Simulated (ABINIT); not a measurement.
# Ge (Fd-3m) in ABINIT: notebook, part 2 of 2

ABINIT 10.8.3 (patched build).

## Step 4: Relaxation of cell and atoms, PBEsol, target pressure 20 GPa, at which the enthalpy is minimised

File run.abi:

```
pp_dirpath "./"
pseudos "Ge.GGA_PBE-JTH.xml"

acell 7.5601949712 7.5601949712 7.5601949712
rprim
     0.0000000000     0.7071067812     0.7071067812
     0.7071067812     0.0000000000     0.7071067812
     0.7071067812     0.7071067812     0.0000000000
ntypat 1
znucl 32
natom 2
typat 1 1
xcart
     4.2433650000     4.2433650000     4.2433650000
     2.8289100000     2.8289100000     2.8289100000 Angstrom
chkprim 0
chksymtnons 0
tolsym 1.0e-6

ecut 598.650497 eV
pawecutdg 44.0
pawxcdev 0
pawovlp -1

kptopt 1
ngkpt 8 8 8
nshiftk 1
shiftk 0.0 0.0 0.0

ixc -116133

nband 18
occopt 3
tsmear 0.00183747

nstep 100
tolvrs 1.0e-9

iomode 3
prtwf 0
prtden 0
prteig 0
prtebands 0

ionmov 2
ntime 60
tolmxf 0.0002
optcell 2
dilatmx 1.08
ecutsm 0.5
strtarget 3*-6.797862e-04 3*0.0
```

Potentials or basis: JTH PAW PBE v2.0.

Launch:

```
$ abinit run.abi > log 2>&1
```

run.abo:

```text
.Version 10.8.3 of ABINIT
 Symmetries : space group Fd -3 m (#227); Bravais cF (face-center cubic)
================================================================================
 Values of the parameters that define the memory need of the present run
     intxc =       0    ionmov =       2      iscf =      17    lmnmax =      18
     lnmax =       6     mgfft =      36  mpssoang =       3    mqgrid =    3001
     natom =       2  nloc_mem =       2    nspden =       1   nspinor =       1
    nsppol =       1      nsym =      48    n1xccc =       1    ntypat =       1
    occopt =       3   xclevel =       2
       mpw =        1924          nfft =       46656          nkpt =          29
 PAW method is used; the additional fine FFT grid is defined by:
   mgfftf=        50    nfftf =    125000
================================================================================
================================================================================

--------------------------------------------------------------------------------
------------- Echo of variables that govern the present computation ------------
--------------------------------------------------------------------------------
 -outvars: echo values of preprocessed input variables --------
            acell      7.5601949712E+00  7.5601949712E+00  7.5601949712E+00 Bohr
              amu      7.26100000E+01
          chkprim           0
      chksymtnons           0
          dilatmx      1.08000000E+00
             ecut      2.20000000E+01 Hartree
           ecutsm      5.00000000E-01 Hartree
           ionmov           2
              ixc     -116133
         kptrlatt        8    0    0      0    8    0      0    0    8
          kptrlen      6.04815598E+01
            natom           2
            nband          18
            ngfft          36      36      36
          ngfftdg          50      50      50
             nkpt          29
            nstep         100
             nsym          48
            ntime          60
           ntypat           1
           occopt           3
          optcell           2
        pawecutdg      4.40000000E+01 Hartree
[... 610 lines left out ...]
 length scales=  7.123492664313  7.123492664313  7.123492664313 bohr
              =  3.769589977432  3.769589977432  3.769589977432 angstroms
 Fermi (or HOMO) energy (hartree) =   0.33910   Average Vxc (hartree)=  -0.37374
 Eigenvalues (hartree) for nkpt=  29  k points:
 kpt#   1, nband= 18, wtk=  0.00195, kpt=  0.0000  0.0000  0.0000 (reduced coord)
  -0.58793   -0.58793   -0.58793   -0.58598   -0.58598   -0.57379   -0.57379   -0.57379
  -0.57242   -0.57242   -0.19099    0.33584    0.33584    0.33584    0.39795    0.43049
   0.43049    0.43049
      occupation numbers for kpt#   1
   2.00000    2.00000    2.00000    2.00000    2.00000    2.00000    2.00000    2.00000
   2.00000    2.00000    2.00000    1.71039    1.71039    1.71039    0.00000    0.00000
   0.00000    0.00000
 prteigrs : prtvol=0 or 1, do not print more k-points.

--- !EnergyTerms
iteration_state     : {dtset: 1, itime: 5, icycle: 1, }
comment             : Components of total free energy in Hartree
kinetic             :  1.33764403485361E+01
hartree             :  4.10295086908603E+01
xc                  : -4.74764172417172E+00
Ewald energy        : -1.04804223806614E+02
psp_core            :  4.43946303440298E+00
local_psp           : -1.35619143102716E+02
PAW spherical_terms : -4.77397658923182E+00
internal            : -1.91099573148934E+02
'-kT*entropy'       : -2.07876961957590E-05
total_energy        : -1.91099593936630E+02
total_energy_eV     : -5.20008486205977E+03
...

--- !EnergyTermsDC
iteration_state     : {dtset: 1, itime: 5, icycle: 1, }
comment             : '"Double-counting" decomposition of free energy'
band_energy         : -1.07880460327639E+01
Ewald energy        : -1.04804223806614E+02
psp_core            :  4.43946303440298E+00
xc_dc               : -3.97636178332675E+01
PAW spherical_terms : -4.01831488320736E+01
internal            : -1.91099573470316E+02
'-kT*entropy'       : -2.07876961957590E-05
total_energy_dc     : -1.91099594258012E+02
total_energy_dc_eV  : -5.20008487080501E+03
...

--- !EnergyTermsWithPAWCore
iteration_state     : {dtset: 1, itime: 5, icycle: 1, }
comment             : 'Components of total free energy, including PAW core contributions'
Total energy        : -4.19493599710222E+03
Total energy DC     : -4.19493599742360E+03
Total energy (eV)   : -1.14150023694318E+05
Total energy DC (eV): -1.14150023703063E+05
...

 Cartesian components of stress tensor (hartree/bohr^3)
  sigma(1 1)= -6.78763351E-04  sigma(3 2)=  0.00000000E+00
  sigma(2 2)= -6.78763351E-04  sigma(3 1)=  0.00000000E+00
  sigma(3 3)= -6.78763351E-04  sigma(2 1)=  0.00000000E+00

-Cartesian components of stress tensor (GPa)         [Pressure=  1.9970E+01 GPa]
- sigma(1 1)= -1.99699072E+01  sigma(3 2)=  0.00000000E+00
- sigma(2 2)= -1.99699072E+01  sigma(3 1)=  0.00000000E+00
- sigma(3 3)= -1.99699072E+01  sigma(2 1)=  0.00000000E+00

== END DATASET(S) ==============================================================
================================================================================

 -outvars: echo values of variables after computation  --------
            acell      7.1234926643E+00  7.1234926643E+00  7.1234926643E+00 Bohr
           etotal     -1.9109959426E+02
            fcart     -5.3456577731E-29  2.0046216649E-29  6.0138649947E-29
                       5.3456577731E-29 -2.0046216649E-29 -6.0138649947E-29
            rprim      0.0000000000E+00  7.0710678119E-01  7.0710678119E-01
                       7.0710678119E-01  0.0000000000E+00  7.0710678119E-01
                       7.0710678119E-01  7.0710678119E-01  0.0000000000E+00
           strten     -6.7876335052E-04 -6.7876335052E-04 -6.7876335052E-04
                       0.0000000000E+00  0.0000000000E+00  0.0000000000E+00
           xangst      3.9982539552E+00  3.9982539552E+00  3.9982539552E+00
                       2.6655026375E+00  2.6655026375E+00  2.6655026375E+00
             xred      7.5000000041E-01  7.5000000041E-01  7.5000000041E-01
                       5.0000000041E-01  5.0000000041E-01  5.0000000041E-01
 Calculation completed.
```

What came out:

| Item | Value |
| --- | --- |
| Free energy | -5200.0849 eV |
| Relaxed volume | 18.94 Å³/atom |
| Relaxed cell | a = 3.770 Å, b = 3.770 Å, c = 3.770 Å, α = 60.00°, β = 60.00°, γ = 60.00° |
| Space group after relaxing (to 0.05 Å) | Fd-3m (No. 227) |
| Energy change on relaxing (the enthalpy is what falls) | +204.9 meV/atom |
| Ionic steps | 5 |
| Pressure after relaxing | 20.0 GPa |
| Band gap on the k mesh | 0.22 eV, indirect (least direct gap 1.69 eV) |

The path:
```
step  energy change (eV)  largest force (eV/Å)  pressure (GPa)  volume (Å³)
   1              0.0000                0.0000            0.79        45.28
   2              0.0492                0.0000            5.58        42.67
   3              0.5623                0.0000           24.71        36.78
   4              0.3916                0.0000           19.39        38.03
   5              0.4099                0.0000           19.97        37.88
```

Final structure:
```yaml
crystal:
  lattice:
    - [0.00000, 2.66550, 2.66550]
    - [2.66550, 0.00000, 2.66550]
    - [2.66550, 2.66550, 0.00000]
  atoms:
    - { symbol: Ge, position: [0.75000, 0.75000, 0.75000] }
    - { symbol: Ge, position: [0.50000, 0.50000, 0.50000] }
```

Caveat: the volume moved by over 15 %; the PAW data sets were made with another functional, which shifts forces and pressure a little; the atomic spheres overlap. A k mesh can miss the band edges.

## Step 5: Overview

| cell | gap on the mesh (eV) | pressure (GPa) |
| --- | --- | --- |
| relaxed | none | 0.0 |
| relaxed to 10 GPa | 0.35 | 10.0 |
| relaxed to 20 GPa | 0.22 | 20.0 |

Alike in all rows: task relaxation of cell and atoms; level PBEsol; potentials or basis JTH PAW PBE v2.0; no spin polarisation; k mesh 8 × 8 × 8; cutoff (eV) 599; smearing fermi-dirac 0.05 eV.

Caveats: the PAW data sets were made with another functional, which shifts forces and pressure a little; the atomic spheres overlap (some runs); the volume moved by over 15 % (some runs).

Total energies depend on the potentials used, so only differences within one code and one set of settings carry meaning.

## Step 6: Comparison with measurements

Step 2. The cell as given is a measured one (22.64 Å³/atom); PBEsol puts the equilibrium volume +1.2 % from it, thermal expansion not counted.
